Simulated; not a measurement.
# TiSeS (P3m1): further runs

The runs below take TiSeS through band structure, with PBEsol.

All numbers are computed with an electronic-structure code; they aren't measurements. Logs are shortened: lines on timing, memory, paths and dates and some standing lists are left out, and cuts for length are marked.

## 1. The crystal as given

Symmetry: P3m1, No. 156, trigonal system. The conventional cell has a = 3.488 Å, b = 3.488 Å, c = 6.182 Å, α = 90.00°, β = 90.00°, γ = 120.00°. Around Se (site symmetry 3m) lie 3 Ti at 2.57 Å. Ti (site symmetry 3m) has 3 S at 2.41 Å and 3 Se at 2.57 Å as nearest neighbours. Around S (site symmetry 3m) lie 3 Ti at 2.41 Å.

The cell comes from a database or a generator and needn't be the stable form of this composition.

## 2. Band structure, PBEsol

Contents of input.yaml:

```yaml
crystal:
  lattice:
    - [3.4882679803, 0.0, 0.0]
    - [-1.7441339901, 3.0209286861, 0.0]
    - [0.0, 0.0, 6.18189375]
  atoms:
    - { symbol: Se, position: [0.6666666667, 0.3333333333, 0.24321068] }
    - { symbol: Ti, position: [0.3333333333, 0.6666666667, 0.9859768] }
    - { symbol: S, position: [0.0, 0.0, 0.77081351] }
kpoints:
  mp_grid: { grid: [9, 9, 5] }
  band_path:
    path:
      - [0.0, 0.0, 0.0]
      - [0.5, 0.0, 0.0]
      - [0.3333333333, 0.3333333333, 0.0]
      - [0.0, 0.0, 0.0]
      - [0.0, 0.0, 0.5]
      - [0.5, 0.0, 0.5]
      - [0.3333333333, 0.3333333333, 0.5]
      - [0.0, 0.0, 0.5]
    npoints: 12
scf:
  occupations: { method: fermi_dirac, width: 0.05 }
hamiltonian:
  xc: pbesol
  pseudopotentials: { kind: all_electron, lapw: { basis_error: 0.002 } }
output:
  forces: true
  stress: true
  eigenvalues: true
```

Potentials or basis: all-electron LAPW, scalar-relativistic.

On the command line:

```bash
dft run input.yaml --threads 2 --pin off --max-ram 8192MiB --backend cpu --events-out ev --progress --plain --runs-dir out
```

The program printed:

```text
Warning: RAYON_NUM_THREADS=2 ignored (pool sized by the plan → 2); use --threads N
LAPW: plane waves up to 8.018 Å⁻¹, error target 2.0e-3 eV per atom; small_component_spin mean_spin; S in spheres of 1.120 Å, 14 of its electrons in bands, Dirac shells []; Ti in spheres of 1.293 Å, 12 of its electrons in bands, Dirac shells []; Se in spheres of 1.273 Å, 24 of its electrons in bands, Dirac shells [] (how accurate: hamiltonian.pseudopotentials.lapw.basis_error, Limitations)
Engine: dft, aarch64-unknown-linux-gnu
Pseudopotentials: kind: all_electron
Pseudopotential: Se, LAPW, valence charge 24, lapw/all_electron/scalar/gaussian/Se, Koelling and Harmon's equation, gaussian nucleus
Pseudopotential: Ti, LAPW, valence charge 12, lapw/all_electron/scalar/gaussian/Ti, Koelling and Harmon's equation, gaussian nucleus
Pseudopotential: S, LAPW, valence charge 14, lapw/all_electron/scalar/gaussian/S, Koelling and Harmon's equation, gaussian nucleus
Functional definition: PBEsol
  exchange = pbesol_x
  correlation = pbesol_c
Crystal: 3 atoms, lattice volume = 65.144 Å³
Basis set: ecut = 244.9377327845448 eV, 561 PW (Γ), exchange–correlation at level 2
Bands: 30, of which v1, the nominal top of the filled ones, is band 25 counted from 1 (24 counted from 0)
Symmetry: 6 space group operations
Space group: P3m1 (ITA 156), of the structure as read, at distance tolerance 4.0e-5 Å
k-points: 50 of 405 (time reversal used)
Non-local potential: Se, projectors of the file, none
Non-local potential: Ti, projectors of the file, none
Non-local potential: S, projectors of the file, none
Initial density: superposition of atomic densities (chi_scale 0.1, normalization cell, long waves kept (reshape's long-wave potential 0.12 eV rms))
Initial wavefunctions: plane waves of lowest kinetic energy (no species holds an atomic orbital)
Functional: x = pbesol(κ = 0.804, μ = 0.12345679012345678), c = pbesol(β = 0.046)
iter 1 solved again at ethr=2.77e-3 eV; its pass at ethr=1.00e-1 eV (dr2=1.39e0 eV) is discarded
SCF iter   1: F=—  HF=-100138.265415 eV  |F-HF|=—  |Δ(HF+E_count)|=         —  Δρ=3.99e-2  dr2=1.39e0  ethr=2.77e-3  ⟨swp⟩=2.0  Hψ=10247  notcnv=0
preconditioner: auto → Resta (q_TF=auto, 2.611 Å⁻¹)  ε∞=6.5  [insulator: Δε(μ)=0.211 eV  Ē_g=7.876 eV  σ=0.050 eV  W_gap=0.78  n_scr=22 (ndim 8)  ℏωp=18.4 eV  f_vac=0.097  D(μ)=0.15/eV (n_scr^D=0)  ε∞_Penn≈6.5]
SCF iter   2: F=—  HF=-100138.333349 eV  |F-HF|=—  |Δ(HF+E_count)|=   6.79e-2  Δρ=4.33e-2  dr2=4.53e0  ethr=2.77e-3  ⟨swp⟩=3.0  Hψ=4871  notcnv=0  recentre
preconditioner: auto → LDOS  [metal: Δε(μ)=0.003 eV  Ē_g=6.609 eV  σ=0.050 eV  W_gap=0.01  n_scr=22 (ndim 8)  ℏωp=18.4 eV  f_vac=0.104  D(μ)=1.50/eV (n_scr^D=4)  β→1.0]
SCF iter   3: F=—  HF=-100137.798570 eV  |F-HF|=—  |Δ(HF+E_count)|=   5.35e-1  Δρ=2.37e-2  dr2=4.66e-1  ethr=2.77e-3  ⟨swp⟩=3.0  Hψ=4493  notcnv=0
iter 4 solved again at ethr=1.35e-5 eV; its pass at ethr=9.33e-4 eV (dr2=6.74e-3 eV) is discarded
SCF iter   4: F=—  HF=-100137.626459 eV  |F-HF|=—  |Δ(HF+E_count)|=   1.72e-1  Δρ=2.99e-3  dr2=6.56e-3  ethr=1.35e-5  ⟨swp⟩=2.6  Hψ=7656  notcnv=0
SCF iter   5: F=—  HF=-100137.626320 eV  |F-HF|=—  |Δ(HF+E_count)|=         —  Δρ=4.19e-4  dr2=1.89e-4  ethr=1.31e-5  ⟨swp⟩=3.0  Hψ=4440  notcnv=0
the basis was enlarged: its passes take 97.7 KiB over the memory plan, 2 of 2 planned eigensolver slots
SCF iter   6: F=—  HF=-100137.626268 eV  |F-HF|=—  |Δ(HF+E_count)|=   5.23e-5  Δρ=1.62e-4  dr2=5.37e-5  ethr=3.78e-7  ⟨swp⟩=3.0  Hψ=4604  notcnv=0
SCF iter   7: F=—  HF=-100137.626259 eV  |F-HF|=—  |Δ(HF+E_count)|=   8.56e-6  Δρ=4.89e-5  dr2=3.97e-6  ethr=1.07e-7  ⟨swp⟩=3.0  Hψ=4591  notcnv=0
SCF iter   8: F=-100137.626259 eV  HF=-100137.626259 eV  |F-HF|=5.44e-8  |Δ(HF+E_count)|=   4.84e-7  Δρ=1.43e-5  dr2=8.44e-8  ethr=7.93e-9  ⟨swp⟩=3.0  Hψ=4413  notcnv=0
SCF 1 converged in 8 iterations: F = -100137.626259 eV  dr2 = 8.44e-8
NSCF: frozen V_eff on 85 k-points
SCF converged after 8 iterations
Free energy (F): -100137.626259 eV
Harris-Foulkes:  -100137.626259 eV  (|F-HF|=5.44e-8)
Internal energy: -100137.621380 eV  (E = F + TS)
E sigma→0 (E₀):  -100137.623819 eV
Entropy (-TS):   -0.004879 eV (-1.626 meV/atom)
Fermi energy:    8.455510 eV
--- Per-component energies (eV) ---
  E_band       = -3055.087094
  E_kinetic    = 101959.749589
  E_xc         = -4151.505647
  E_electrostatic = -197945.865322  (all electrons and nuclei)
  E_smearing   = -0.004879  (= −TS)
  E_closure    = 0.000000  (closes the sum)
  E_atoms      = -100118.485375  (free atoms, spherical and without spin; not in F)
  Σ components = -100137.626259   (vs F -100137.626259, Δ=0.00e0)
  Basis errors (estimates in eV, not in F): energy 6.7e-4 per atom: plane waves 5.8e-4 (3.4e-4 summed), levels above the bands 1.6e-48, relativity 6.8e-8, radial functions 9.3e-5, core shells 6.3e-7; eigenvalues (radial functions only) 2.7e-6; not estimated: angular momenta, meshes, grids; target (lapw.basis_error) 2.0e-3; muffin-tin radii S 1.120 Å, Ti 1.293 Å, Se 1.273 Å
--- Forces (eV/Å), atoms counted from 1 ---
  atom   1  Se     0.00000000    -0.00000000     0.03305540
  atom   2  Ti     0.00000000    -0.00000000    -0.15303905
  atom   3  S      0.00000000     0.00000000     0.11998315
  max |Σ_I F_I| component: 5.00e-7 eV/Å
--- Stress (GPa, compression-positive) ---
       -3.558744       0.000000      -0.000000
        0.000000      -3.558744      -0.000000
       -0.000000      -0.000000      -1.142758
  P = ⅓ Tr σ = -2.7534 GPa (-27.534 kbar)
--- Band table (eV; the first three rows and the last of 50) ---
  k-point 0: bands = ["-198.6398", "-196.4614", "-141.5154", "-141.5154", "-141.5125", "-138.3176", "-138.3176", "-138.2788", "-48.9574", "-38.7596", "-38.7596", "-38.7326", "-38.7326", "-38.7197", "-25.2924", "-25.2703", "-25.2703", "-5.3364", "-3.9706", "3.3125", "5.6819", "5.6819", "7.9869", "8.7732", "8.7732", "8.8491", "8.8491", "9.3382", "11.9555", "11.9555"]
  k-point 1: bands = ["-198.6398", "-196.4614", "-141.5154", "-141.5154", "-141.5125", "-138.3176", "-138.3176", "-138.2788", "-48.9574", "-38.7596", "-38.7596", "-38.7326", "-38.7326", "-38.7197", "-25.2924", "-25.2703", "-25.2703", "-5.2808", "-4.0651", "3.5831", "5.6882", "5.6882", "7.3536", "8.7412", "8.7412", "8.8469", "8.8469", "9.5520", "12.0111", "12.0111"]
  k-point 2: bands = ["-198.6398", "-196.4614", "-141.5154", "-141.5154", "-141.5125", "-138.3176", "-138.3176", "-138.2788", "-48.9574", "-38.7596", "-38.7596", "-38.7326", "-38.7326", "-38.7198", "-25.2925", "-25.2703", "-25.2703", "-5.1703", "-4.2363", "4.1843", "5.6986", "5.6986", "6.3730", "8.6918", "8.6918", "8.8420", "8.8420", "9.7183", "12.1013", "12.1013"]
  k-point 49: bands = ["-198.6398", "-196.4614", "-141.5154", "-141.5154", "-141.5125", "-138.3176", "-138.3176", "-138.2788", "-48.9473", "-38.7583", "-38.7583", "-38.7332", "-38.7328", "-38.7186", "-25.3455", "-25.3419", "-25.2676", "-3.6465", "-3.5601", "4.0730", "4.2685", "4.4385", "5.5616", "6.1877", "6.2247", "9.4595", "9.7546", "9.8633", "11.5227", "11.9543"]
```

bands.tsv:

```text
# k_distance	band_0	band_1	band_2	band_3	band_4	band_5	band_6	band_7	band_8	band_9	band_10	band_11	band_12	band_13	band_14	band_15	band_16	band_17	band_18	band_19	band_20	band_21	band_22	band_23	band_24	band_25	band_26	band_27	band_28	band_29
[... 96 lines left out ...]
6.090477	-207.095351	-204.916931	-149.970865	-149.970865	-149.967972	-146.773094	-146.773094	-146.734314	-57.412725	-47.215113	-47.215074	-47.188145	-47.188139	-47.175252	-33.747498	-33.728251	-33.726376	-13.577581	-12.713596	-4.094854	-2.941218	-2.747771	-2.108959	-0.132885	-0.030480	0.552275	0.613236	1.378622	3.512628	3.625899
6.190545	-207.095351	-204.916931	-149.970863	-149.970863	-149.967971	-146.773093	-146.773093	-146.734314	-57.412928	-47.215111	-47.215111	-47.188127	-47.188127	-47.175275	-33.747994	-33.725819	-33.725819	-13.603045	-12.724682	-4.121192	-2.755135	-2.755135	-2.285130	0.228082	0.228082	0.385632	0.385632	1.281920	3.661303	3.661303
```

It took 38 s on 2 threads of Arm Neoverse N1, shared host; peak memory 0.39 GiB.

What came out:

```
Free energy             : -100137.6263 eV
Pressure                : -2.8 GPa
Largest force           : 0.153 eV/Å
Band gap along the path : none (metal or under the smearing width)
```

Forces in eV/Å, atoms in the order of the input:
```
Se   0.000  0.000  0.033
Ti   0.000  0.000 -0.153
S    0.000  0.000  0.120
```

Levels at the corners of the path, in eV from the Fermi level:
```csv
point,band 23,band 24,band 25,band 26,band 27,band 28
Γ,-0.47,0.32,0.32,0.39,0.39,0.88
M,-2.71,-2.38,-1.31,0.13,1.35,1.70
K,-2.65,-2.54,-2.41,1.01,1.45,1.67
Γ,-0.47,0.32,0.32,0.39,0.39,0.88
A,-2.29,0.23,0.23,0.39,0.39,1.28
L,-2.78,-1.53,-1.16,-0.06,1.35,1.67
H,-2.94,-2.23,-2.21,1.00,1.29,1.38
A,-2.29,0.23,0.23,0.39,0.39,1.28
```

Caveat: this functional lacks dispersion, which binds the layers, so the pressure and a relaxed spacing across them are unreliable.

## 3. Band structure, PBEsol

input.yaml, as its differences from that of step 2:

```diff
@@ -26,3 +26,6 @@
   xc: pbesol
-  pseudopotentials: { kind: all_electron, lapw: { basis_error: 0.002 } }
+  pseudopotentials:
+    kind: all_electron
+    lapw: { basis_error: 0.002 }
+    relativity: none
 output:
```

Potentials or basis: all-electron LAPW, non-relativistic.

On the command line:

```bash
dft run input.yaml --threads 2 --pin off --max-ram 8192MiB --backend cpu --events-out ev --progress --plain --runs-dir out
```

Run time: 38 s. Hardware: 2 threads of Arm Neoverse N1, shared host; peak memory 0.39 GiB.

Results (log left out):

| Quantity | Value |
| --- | --- |
| Free energy | -99203.3865 eV |
| Pressure | -2.5 GPa |
| Largest force | 0.188 eV/Å |
| Band gap along the path | none (metal or under the smearing width) |

Forces on the atoms (eV/Å):
```
Se   0.000  0.000  0.083
Ti   0.000  0.000 -0.188
S    0.000  0.000  0.105
```

Stress tensor (GPa, compression positive):
```
-3.23  0.00  0.00
 0.00 -3.23  0.00
 0.00  0.00 -0.92
```

Levels at the corners of the path, in eV from the Fermi level:
```
point  band 23  band 24  band 25  band 26  band 27  band 28
    Γ    -0.45     0.33     0.33     0.38     0.38     0.87
    M    -2.70    -2.36    -1.30     0.14     1.32     1.68
    K    -2.64    -2.52    -2.38     1.00     1.44     1.66
    Γ    -0.45     0.33     0.33     0.38     0.38     0.87
    A    -2.27     0.24     0.24     0.37     0.37     1.30
    L    -2.77    -1.50    -1.15    -0.06     1.32     1.65
    H    -2.92    -2.22    -2.18     0.99     1.27     1.36
    A    -2.27     0.24     0.24     0.37     0.37     1.30
```

Caveat: relativity is left out, which matters for the heavier elements; this functional lacks dispersion, which binds the layers, so the pressure and a relaxed spacing across them are unreliable.
